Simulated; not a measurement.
# Bands of Ta$_{2}$C

```
Ta C
1.0
     3.10590    0.00000    0.00000
    -1.55295    2.68979    0.00000
     0.00000    0.00000    4.94640
Ta C
2 1
Direct
  0.33333 0.66667 0.25201
  0.66667 0.33333 0.74799
  0.00000 0.00000 0.00000
```

Atoms are numbered in the order listed.

The cell is a measured one (Crystallography Open Database entry 8101059); the temperature and pressure of the measurement aren't taken into account, and nothing was relaxed.

Spin–orbit coupling is left out, though it moves levels of the heavy atoms by tenths of an eV or more.

These are results of DFT, PBE, all-electron LAPW, scalar-relativistic, not measurements.

Settings: a Γ-centred 15×15×8 k mesh, Fermi–Dirac smearing of 0.03 eV, basis error target 1 meV/atom, no spin polarisation.

Points in fractions of the reciprocal vectors of this cell: Γ (0, 0, 0), M (0.5, 0, 0), K (0.333, 0.333, 0), A (0, 0, 0.5), L (0.5, 0, 0.5), H (0.333, 0.333, 0.5). The path joins them by straight lines in the order Γ–M–K–Γ–A–L–H–A–L; legs that retrace an earlier one aren't tabulated. Energies are in eV from the Fermi level.

Metal or insulator at this level of theory?

No gap opens: metallic or semimetallic.

Tabulate bands 43 to 49, counted from the lowest band of the run, along the path.


```json
{"k (1/Å)": "0.00", "point": "Γ", "band 43": "-3.61", "band 44": "-3.06", "band 45": "-0.01", "band 46": "0.51", "band 47": "0.51", "band 48": "1.13", "band 49": "1.13"}
{"k (1/Å)": "0.29", "point": "", "band 43": "-3.57", "band 44": "-2.51", "band 45": "-0.60", "band 46": "0.10", "band 47": "0.74", "band 48": "0.78", "band 49": "0.95"}
{"k (1/Å)": "0.58", "point": "", "band 43": "-3.65", "band 44": "-2.66", "band 45": "-1.74", "band 46": "-0.62", "band 47": "1.05", "band 48": "1.71", "band 49": "2.16"}
{"k (1/Å)": "0.88", "point": "", "band 43": "-3.89", "band 44": "-3.37", "band 45": "-1.88", "band 46": "-0.59", "band 47": "2.30", "band 48": "2.88", "band 49": "3.78"}
{"k (1/Å)": "1.17", "point": "M", "band 43": "-4.01", "band 44": "-3.70", "band 45": "-1.81", "band 46": "-0.29", "band 47": "3.29", "band 48": "3.43", "band 49": "4.61"}
{"k (1/Å)": "1.34", "point": "", "band 43": "-4.18", "band 44": "-3.49", "band 45": "-1.85", "band 46": "-0.49", "band 47": "3.01", "band 48": "3.22", "band 49": "4.85"}
{"k (1/Å)": "1.51", "point": "", "band 43": "-4.16", "band 44": "-3.07", "band 45": "-1.92", "band 46": "-0.99", "band 47": "2.74", "band 48": "2.90", "band 49": "4.26"}
{"k (1/Å)": "1.67", "point": "", "band 43": "-3.97", "band 44": "-2.65", "band 45": "-1.93", "band 46": "-1.50", "band 47": "2.38", "band 48": "3.01", "band 49": "3.60"}
{"k (1/Å)": "1.84", "point": "K", "band 43": "-3.87", "band 44": "-2.52", "band 45": "-1.79", "band 46": "-1.79", "band 47": "2.56", "band 48": "2.56", "band 49": "3.66"}
{"k (1/Å)": "2.18", "point": "", "band 43": "-4.16", "band 44": "-2.65", "band 45": "-2.17", "band 46": "-1.44", "band 47": "2.15", "band 48": "2.89", "band 49": "3.63"}
{"k (1/Å)": "2.52", "point": "", "band 43": "-3.94", "band 44": "-2.55", "band 45": "-2.17", "band 46": "-0.77", "band 47": "1.22", "band 48": "1.69", "band 49": "3.08"}
{"k (1/Å)": "2.85", "point": "", "band 43": "-3.59", "band 44": "-2.46", "band 45": "-0.83", "band 46": "0.10", "band 47": "0.57", "band 48": "0.80", "band 49": "1.16"}
{"k (1/Å)": "3.19", "point": "Γ", "band 43": "-3.61", "band 44": "-3.06", "band 45": "-0.01", "band 46": "0.51", "band 47": "0.51", "band 48": "1.13", "band 49": "1.13"}
{"k (1/Å)": "3.35", "point": "", "band 43": "-3.65", "band 44": "-2.96", "band 45": "-0.19", "band 46": "0.36", "band 47": "0.36", "band 48": "1.29", "band 49": "1.29"}
{"k (1/Å)": "3.51", "point": "", "band 43": "-3.74", "band 44": "-2.66", "band 45": "-0.62", "band 46": "0.06", "band 47": "0.06", "band 48": "1.79", "band 49": "1.79"}
{"k (1/Å)": "3.67", "point": "", "band 43": "-3.82", "band 44": "-2.23", "band 45": "-1.13", "band 46": "-0.18", "band 47": "-0.18", "band 48": "2.47", "band 49": "2.47"}
{"k (1/Å)": "3.83", "point": "A", "band 43": "-3.85", "band 44": "-1.79", "band 45": "-1.60", "band 46": "-0.27", "band 47": "-0.27", "band 48": "2.93", "band 49": "2.93"}
{"k (1/Å)": "4.12", "point": "", "band 43": "-3.76", "band 44": "-2.01", "band 45": "-1.59", "band 46": "-0.79", "band 47": "0.11", "band 48": "2.66", "band 49": "2.66"}
{"k (1/Å)": "4.41", "point": "", "band 43": "-3.61", "band 44": "-2.56", "band 45": "-1.85", "band 46": "-1.06", "band 47": "1.00", "band 48": "2.28", "band 49": "2.69"}
{"k (1/Å)": "4.70", "point": "", "band 43": "-3.58", "band 44": "-2.43", "band 45": "-2.12", "band 46": "-0.77", "band 47": "1.52", "band 48": "1.65", "band 49": "3.43"}
{"k (1/Å)": "4.99", "point": "L", "band 43": "-3.59", "band 44": "-2.52", "band 45": "-1.19", "band 46": "-1.01", "band 47": "1.54", "band 48": "1.56", "band 49": "4.28"}
{"k (1/Å)": "5.16", "point": "", "band 43": "-4.01", "band 44": "-2.28", "band 45": "-1.25", "band 46": "-0.67", "band 47": "0.46", "band 48": "2.70", "band 49": "3.77"}
{"k (1/Å)": "5.33", "point": "", "band 43": "-4.39", "band 44": "-1.81", "band 45": "-1.37", "band 46": "-0.43", "band 47": "0.01", "band 48": "3.04", "band 49": "3.73"}
{"k (1/Å)": "5.50", "point": "", "band 43": "-4.22", "band 44": "-1.47", "band 45": "-1.36", "band 46": "-0.98", "band 47": "0.74", "band 48": "2.45", "band 49": "3.06"}
{"k (1/Å)": "5.67", "point": "H", "band 43": "-4.15", "band 44": "-1.53", "band 45": "-1.15", "band 46": "-1.15", "band 47": "1.27", "band 48": "2.37", "band 49": "2.37"}
{"k (1/Å)": "6.01", "point": "", "band 43": "-4.33", "band 44": "-1.71", "band 45": "-1.23", "band 46": "-1.17", "band 47": "0.56", "band 48": "1.56", "band 49": "3.74"}
{"k (1/Å)": "6.34", "point": "", "band 43": "-4.25", "band 44": "-2.04", "band 45": "-1.53", "band 46": "-1.32", "band 47": "0.54", "band 48": "1.92", "band 49": "2.45"}
{"k (1/Å)": "6.68", "point": "", "band 43": "-3.79", "band 44": "-2.03", "band 45": "-1.57", "band 46": "-0.93", "band 47": "0.20", "band 48": "2.39", "band 49": "2.70"}
{"k (1/Å)": "7.02", "point": "A", "band 43": "-3.85", "band 44": "-1.79", "band 45": "-1.60", "band 46": "-0.27", "band 47": "-0.27", "band 48": "2.93", "band 49": "2.93"}
```

Timing: the run behind this (3 atoms in its input) took 1.8 min on one thread (processor not recorded). Command: `dft run input.yaml --threads 1 --pin off --max-ram 3072MiB --backend cpu --events-out ev --progress --plain --runs-dir out`. The program was a development build.
